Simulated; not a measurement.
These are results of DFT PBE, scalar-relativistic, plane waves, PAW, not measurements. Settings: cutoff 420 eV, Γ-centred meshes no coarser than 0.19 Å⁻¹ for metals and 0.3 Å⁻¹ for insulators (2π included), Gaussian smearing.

These are static lattice energies at zero pressure. Only the structures computed here compete, so a lower one can exist. The k mesh leaves about 4 meV/atom of noise in metals. No run is spin-polarised.

Question: Order these relaxed structures of Ca3Pd by energy, lowest first, with the energy over the lowest of them.
A.

```cif
data_structure
_symmetry_space_group_name_H-M 'Pnma'
_symmetry_Int_Tables_number 62
_cell_length_a 7.7741
_cell_length_b 9.7541
_cell_length_c 6.6539
_cell_angle_alpha 90.000
_cell_angle_beta 90.000
_cell_angle_gamma 90.000
_cell_volume 504.56
loop_
_atom_site_label
_atom_site_type_symbol
_atom_site_symmetry_multiplicity
_atom_site_Wyckoff_symbol
_atom_site_fract_x
_atom_site_fract_y
_atom_site_fract_z
_atom_site_occupancy
Ca1 Ca 8 d 0.67131 0.06562 0.33747 1
Ca2 Ca 4 c 0.54032 0.25000 0.85811 1
Pd1 Pd 4 c 0.87747 0.25000 0.04768 1
```

B.

```cif
data_structure
_symmetry_space_group_name_H-M 'I4/mmm'
_symmetry_Int_Tables_number 139
_cell_length_a 4.7837
_cell_length_b 4.7837
_cell_length_c 10.3055
_cell_angle_alpha 90.000
_cell_angle_beta 90.000
_cell_angle_gamma 90.000
_cell_volume 235.83
loop_
_atom_site_label
_atom_site_type_symbol
_atom_site_symmetry_multiplicity
_atom_site_Wyckoff_symbol
_atom_site_fract_x
_atom_site_fract_y
_atom_site_fract_z
_atom_site_occupancy
Ca1 Ca 2 b 0.50000 0.50000 0.00000 1
Ca2 Ca 4 d 0.50000 0.00000 0.25000 1
Pd1 Pd 2 a 0.00000 0.00000 0.00000 1
```

C.

```cif
data_structure
_symmetry_space_group_name_H-M 'Fm-3m'
_symmetry_Int_Tables_number 225
_cell_length_a 7.7461
_cell_length_b 7.7461
_cell_length_c 7.7461
_cell_angle_alpha 90.000
_cell_angle_beta 90.000
_cell_angle_gamma 90.000
_cell_volume 464.77
loop_
_atom_site_label
_atom_site_type_symbol
_atom_site_symmetry_multiplicity
_atom_site_Wyckoff_symbol
_atom_site_fract_x
_atom_site_fract_y
_atom_site_fract_z
_atom_site_occupancy
Ca1 Ca 4 b 0.50000 0.00000 0.00000 1
Ca2 Ca 8 c 0.25000 0.75000 0.75000 1
Pd1 Pd 4 a 0.00000 0.00000 0.00000 1
```

D.

```cif
data_structure
_symmetry_space_group_name_H-M 'P6_3/m'
_symmetry_Int_Tables_number 176
_cell_length_a 8.2105
_cell_length_b 8.2105
_cell_length_c 4.4211
_cell_angle_alpha 90.000
_cell_angle_beta 90.000
_cell_angle_gamma 120.000
_cell_volume 258.11
loop_
_atom_site_label
_atom_site_type_symbol
_atom_site_symmetry_multiplicity
_atom_site_Wyckoff_symbol
_atom_site_fract_x
_atom_site_fract_y
_atom_site_fract_z
_atom_site_occupancy
Ca1 Ca 6 h 0.39185 0.30226 0.25000 1
Pd1 Pd 2 c 0.33333 0.66667 0.25000 1
```

E.

```cif
data_structure
_symmetry_space_group_name_H-M 'Pm-3m'
_symmetry_Int_Tables_number 221
_cell_length_a 4.8870
_cell_length_b 4.8870
_cell_length_c 4.8870
_cell_angle_alpha 90.000
_cell_angle_beta 90.000
_cell_angle_gamma 90.000
_cell_volume 116.72
loop_
_atom_site_label
_atom_site_type_symbol
_atom_site_symmetry_multiplicity
_atom_site_Wyckoff_symbol
_atom_site_fract_x
_atom_site_fract_y
_atom_site_fract_z
_atom_site_occupancy
Ca1 Ca 3 c 0.00000 0.50000 0.50000 1
Pd1 Pd 1 a 0.00000 0.00000 0.00000 1
```

Answer: A (0 meV/atom), D (47 meV/atom), E (264 meV/atom), B (303 meV/atom), C (324 meV/atom).

Cost: 8 of the runs behind this (PBE cell relaxation) took 4.3 s to 14 min of wall time each (median 50 s), on 1 to 2 threads of various Arm Neoverse and Intel Xeon processors. Launch command of the longest: `dft run input.yaml --threads 1 --pin off --max-ram 2560MiB --backend cpu --events-out ev --progress --plain --runs-dir out`. The hosts were shared with other jobs. The program was a development build.
